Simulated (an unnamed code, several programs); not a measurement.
CdTe (P6_3mc) from a database of computed structures, relaxed with PBE in the unnamed code (plane waves, PAW): space group P6_3mc (No. 186), hexagonal; conventional cell a = 4.677 Å, c = 7.665 Å, 36.30 Å³ an atom. Cd has 4 Te at 2.87 Å; Te has 4 Cd at 2.87 Å. The cell was then scaled with its shape and fractional coordinates held, which makes it stiffer than a relaxed compression. Calculated for a static, non-magnetic cell.

```tsv
V (Å³/atom)	E (meV/atom)
34.121	15.69
36.299	0.00
37.388	3.51
38.477	13.02
```

(1) Pass a cubic E = c₀ + c₁u + c₂u² + c₃u³, with u = V − 36.571 Å³, through these points.

(2) Where is the minimum, and what bulk modulus follows?

(3) Predict the energy and the pressure at the withheld volume, 35.210 Å³.

## Answers

(1) c₀ = 0.25, c₁ = +1.720, c₂ = 2.902, c₃ = -0.1520 (meV and Å³).

(2) dE/du = 0 at u = -0.290, so V₀ = 36.28 Å³. B = V₀ d²E/dV² = 36.28 × (2c₂ + 6c₃u) = 36.28 × 6.068 = 220 meV/Å³, and 1 meV/Å³ is 0.16022 GPa: 35 GPa. A third-order Birch-Murnaghan fit to all five points gives 36.27 Å³ and 35 GPa.

(3) With u = -1.361: E ≈ 3.67 meV and P = −dE/dV ≈ +1.13 GPa. The run gives 3.60 meV and, from its stress, +1.12 GPa.

Cost: 5 of the runs behind this (PBE single point; inputs of 4 atoms) took 5.3 to 6 s of wall time each (median 5.7 s), on 2 threads of Arm Neoverse V2. Launch command: `dft run input.yaml --threads 2 --pin off --max-ram 2764MiB --backend cpu --events-out ev --progress --plain --runs-dir out`. The hosts were shared, and the unnamed code was a development build.
